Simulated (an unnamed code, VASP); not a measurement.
# MnO in VASP and in the unnamed code

The input INCAR:

```
SYSTEM = MnO
  PREC = Accurate
  ENCUT = 520
  EDIFF = 1E-6
  ISMEAR = 0
  SIGMA = 0.1
  LREAL = .FALSE.
  LASPH = .TRUE.
  NELM = 150
  ALGO = Normal
  ISIF = 2
  LWAVE = .FALSE.
  LCHARG = .FALSE.
  ISPIN = 2
  MAGMOM = 4 0
  LORBIT = 11
  LMAXMIX = 4
  GGA = PE
  NBANDS = 20
```

The input KPOINTS:

```
Automatic mesh
0
G
  6 6 6
  0 0 0
```

Contents of POSCAR:

```
MnO
1.0
    0.0000000000      2.5443376084      2.5443376084
    2.5443376084      0.0000000000      2.5443376084
    2.5443376084      2.5443376084      0.0000000000
Mn O
1 1
Direct
    0.0000000000      0.0000000000      0.0000000000
    0.7500000000      0.7500000000      0.7500000000
```

Input for the unnamed code:

```yaml
crystal:
  lattice:
    - [0.0, 2.5443376084, 2.5443376084]
    - [2.5443376084, 0.0, 2.5443376084]
    - [2.5443376084, 2.5443376084, 0.0]
  atoms:
    - { symbol: Mn, position: [0.0, 0.0, 0.0], spin: 4.0 }
    - { symbol: O, position: [0.75, 0.75, 0.75] }
basis:
  ecutwfc: 420
kpoints:
  mp_grid: { grid: [6, 6, 6] }
hamiltonian:
  xc: pbe
scf:
  occupations: { method: gaussian, width: 0.1 }
  lower_state_search: "off"
output:
  forces: true
  stress: true
  eigenvalues: true
  populations: true
magnetization:
  spin_polarized: true
```

Alike in both runs: task single point; functional PBE; k mesh 6 × 6 × 6; occupations gaussian, width 0.1 eV; collinear spin.

|  | VASP | unnamed code |
| --- | --- | --- |
| version | VASP 6.6.1 | unnamed code |
| potentials or method | VASP PAW PBE potentials, release 64 (Mn_pv, O) | scalar-relativistic, plane waves, PAW |
| plane-wave cutoff (eV) | 520 | 420 |
| valence electrons in the cell | 19 | 21 |

```tsv
	VASP	unnamed code	unnamed code less VASP
gap on the k mesh at the Fermi level (eV)	none	none	-
pressure (GPa)	-13.8	-13.8	-0.06
net moment per atom (μB)	2.50	2.50	0.000
size of the moment on the site where the two differ most (μB)	4.48	4.15	-0.329
```

Site moments also hang on the region over which each program counts them. A gap of «none» marks a metal or a gap that the smearing closes. With one functional, cell and mesh, what is left measures potentials, basis and numerics. The two sets of potentials don't hold the same shells in valence.

Caveats: a cell with one magnetic atom can't hold antiferromagnetic order, which such compounds often take; semilocal functionals often make such compounds metallic where correlation or magnetic order opens a gap, which also shifts bond lengths.
